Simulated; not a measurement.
## What a change of settings does to a run on TaPbSe₂

The geometry is COD entry 1537921, unchecked; take it as a test cell.

First run: DFT, PBE, PAW with the program's default frozen-core files, scalar-relativistic.

Command: `dft run input.yaml --threads 1 --pin off --max-ram 3072MiB --backend cpu --events-out ev --progress --plain --runs-dir out` The run took about 51 s on 1 thread of a shared machine.

```yaml
crystal:
  lattice:
    - [3.4400011306, 0.0, 0.0]
    - [-1.7200005653, 2.9791283681, 0.0]
    - [0.0, 0.0, 9.35]
  atoms:
    - { symbol: Ta, position: [0.0, 0.0, 0.5] }
    - { symbol: Pb, position: [0.6666666667, 0.3333333333, 0.0] }
    - { symbol: Se, position: [0.6666666667, 0.3333333333, 0.31] }
    - { symbol: Se, position: [0.6666666667, 0.3333333333, 0.69] }
kpoints:
  mp_grid: { grid: [9, 9, 3] }
  band_path:
    path:
      - [0.0, 0.0, 0.0]
      - [0.5, 0.0, 0.0]
      - [0.3333333333, 0.3333333333, 0.0]
      - [0.0, 0.0, 0.0]
      - [0.0, 0.0, 0.5]
      - [0.5, 0.0, 0.5]
      - [0.3333333333, 0.3333333333, 0.5]
      - [0.0, 0.0, 0.5]
      - [0.5, 0.0, 0.5]
    npoints: 8
scf:
  occupations: { method: fermi_dirac, width: 0.01 }
hamiltonian:
  xc: pbe
  pseudopotentials: { kind: paw }
output:
  forces: true
  stress: true
  eigenvalues: true
  efg: { contact_densities: true }
  populations: true
  bader: true
  dos: { projected: true, de: 0.2, e_range: [-14, 8] }
  write_density: true
  write_potential: true
  elf: true
  volumetric_format: npy
```

Result: converged; pressure -0.81 GPa; largest force 1.701 eV/Å; 7 SCF iterations.

Spin polarisation is left out, and whether a magnetic state lies lower isn't shown here.

No spin–orbit coupling, which matters for the heavy atoms here.

The input is then changed:

```diff
@@ -25,4 +25,5 @@
 scf:
   occupations: { method: fermi_dirac, width: 0.01 }
+  mixing: { algorithm: anderson, beta: 0.1, ndim: 16 }
 hamiltonian:
   xc: pbe
@@ -34,9 +35,3 @@
   efg: { contact_densities: true }
   populations: true
-  bader: true
-  dos: { projected: true, de: 0.2, e_range: [-14, 8] }
-  write_density: true
-  write_potential: true
-  elf: true
-  volumetric_format: npy
```

(1) What does the second run give?

## Answers

(1) It converged; energy at zero smearing 0.0 meV/atom from the first run; pressure -0.81 GPa; largest force 1.701 eV/Å; 11 SCF iterations.
